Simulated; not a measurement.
A 6-atom cell of CaClF started from a crystallographic database, relaxed with r2SCAN in a plane-wave code: the symmetry is P4/nmm (No. 129, tetragonal); conventional cell a = 3.867 Å, c = 6.873 Å, 17.13 Å³ an atom. Ca has 4 F at 2.35 Å and 5 Cl at 2.95–3.12 Å; Cl has 5 Ca at 2.95–3.12 Å and 4 F at 3.10 Å; F has 4 Ca at 2.35 Å and 4 Cl at 3.10 Å. The primitive cell holds 6 atoms in 102.78 Å³. Spin-unpolarised throughout; all numbers are computed.

Computed values: HSE06 (4×4×2) gives a least gap of 7.29 eV, with the direct gap within 0.05 eV of it. PBEsol's static dielectric constant, on its own cell and averaged over directions, is 10.7.

What is the density?
The cell holds 2 Ca, 2 Cl, 2 F: M = 2×40.078 + 2×35.450 + 2×18.998 = 189.05 u in V = 102.78 Å³. ρ = 1.66054 × M/V = 1.66054 × 189.05/102.78 = 3.054 g/cm³, for the static r2SCAN lattice.

At what wavelength does absorption set in by HSE06, excitons left aside?
λ = 1239.84 eV nm/E: 170 nm for the least gap. That lies in the ultraviolet, so by this gap the crystal is transparent to visible light.

As a gate dielectric 4 nm thick, what equivalent oxide thickness and capacitance would it have, with 3.9 for amorphous SiO₂?
EOT = t × 3.9/κ = 4 × 3.9/10.7 = 1.46 nm; C/A = ε₀κ/t = 8.854 × 10.7/4 = 23.7 fF/µm². This takes the ideal crystal's mean κ, without interface layers.

The meshes of the hybrids are coarse, so their gaps aren't converged to the digits shown.

For a response run the program warns that the ground state's bands aren't all converged, so ε∞ carries an extra error.

Time and hardware: 7 timed runs behind this needed 2.1 to 23 s of wall time each (median 15 s), on 2 threads of AMD EPYC 7R13 (Zen 3), plus one NVIDIA H100 GPU for 2 of the runs. For example: PBE band structure (6 atoms), 3.7 s on 2 threads; PBEsol phonon run, 23 s on one NVIDIA H100 GPU, with 2 threads. The times give a sense of scale, and aren't a controlled comparison. The hosts were shared, so the times are rough. The program was a development build.
